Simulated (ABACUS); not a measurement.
**Ac under changes of volume**

One of the cells (38.201 Å³/atom); the others are scaled copies at fixed shape and fractional positions:

```
Ac
1.0
     0.00000    2.67309    2.67309
     2.67309    0.00000    2.67309
     2.67309    2.67309    0.00000
Ac
1
Direct
  0.00000 0.00000 0.00000
```

```yaml
Program: ABACUS 3.10.1
Functional: PBE
Potentials_or_basis: PseudoDojo NC SR 0.4.1 PBE standard, unnamed-code NC actinides
Cutoff: 857 eV
Density_cutoff: 3429 eV
Basis: plane waves
k_mesh: 9 × 9 × 9
Occupations: fermi-dirac, width 0.05 eV
Spin: no spin polarisation
```

```csv
volume (Å³/atom),energy over the lowest point (meV/atom),pressure (GPa)
35.953,137.34,8.0
36.702,101.92,7.1
37.451,70.88,6.3
38.201,?,?
38.950,20.37,4.8
39.699,0.00,4.1
```

Problem. What does the run at 38.201 Å³/atom give?

Solution. Energy over the lowest point 43.86 meV/atom; pressure 5.5 GPa.

Worked out: A Birch-Murnaghan fit of order 3 (a polynomial in V^(-2/3)) to the other rows has no minimum within the range. It gives 43.85 meV/atom at 38.201 Å³/atom, against the run's 43.86, and -dE/dV = 5.4 GPa, against 5.5.

Energies are extrapolated to zero smearing.

Timing: 6 timed runs behind this (PBE equation of state) took 9.2 to 11 s of wall time each (median 9.7 s), on 4 MPI ranks of Intel Xeon Platinum 8488C (Sapphire Rapids). Launch command: `OMP_NUM_THREADS=1 mpirun -np 4 abacus > log`. The hosts were shared, so the times are rough.
